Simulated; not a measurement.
## Calculated ³⁷Cl nuclear quadrupole resonance for Ca₇H₁₂Cl₂

Cell: a Materials Project structure (computed, not necessarily an observed phase).

Space group P-6 (No. 174); a = 9.3152, c = 3.6719 Å, γ = 120.00°.

```
site  Wyckoff  site symmetry       x       y       z
 Ca1       1f           -6..  0.6667  0.3333  0.5000
 Ca2       3k            m..  0.0777  0.4386  0.5000
 Ca5       3j            m..  0.7814  0.0514  0.0000
  H8       3k            m..  0.3913  0.1759  0.5000
 H10       3k            m..  0.3021  0.3921  0.5000
 H14       3j            m..  0.5649  0.1182  0.0000
 H15       3j            m..  0.0575  0.2854  0.0000
Cl20       1b           -6..  0.0000  0.0000  0.5000
Cl21       1c           -6..  0.3333  0.6667  0.0000
```

One atom of each set is listed.

Method: Kohn–Sham DFT, r2SCAN, plane waves and PAW, scalar-relativistic, 500 eV cutoff, Γ-centred 4×4×8 k-points, Fermi–Dirac smearing 0.05 eV.

³⁷Cl: I = 3/2, Q = -63.93 mb (year-2017 value). Static lattice, zero field.

Sites with a gradient: Cl20 (1 atom; 6 Ca at 2.95 Å); Cl21 (1 atom; 6 Ca at 2.91 Å).

Q: The simulated spectrum has lines at 0.857, 1.08 MHz. Sort them into the sets that belong together, and say which site each set most likely comes from.

A: For I = 3/2 there is one line, ν = (|C_Q|/2)(1 + η²/3)^½. Cl20: 0.857 MHz (|C_Q| = 1.71 MHz, η = 0.00). Cl21: 1.08 MHz (|C_Q| = 2.16 MHz, η = 0.00).

The sites follow from the calculation. An axis of threefold or higher order runs through Cl20 and Cl21, so V_zz lies along it and η is zero. Like point charges on the first shell alone (each adding as 1/d³) would give the same order.

Run time: the run behind this (21 atoms in its input) took 89 s (wall time) on one thread of Arm Neoverse V2. Command: `dft run input.yaml --threads 1 --pin off --max-ram 2560MiB --backend cpu --events-out ev --progress --plain --runs-dir out`. The host was shared with other jobs. The program was a development build.
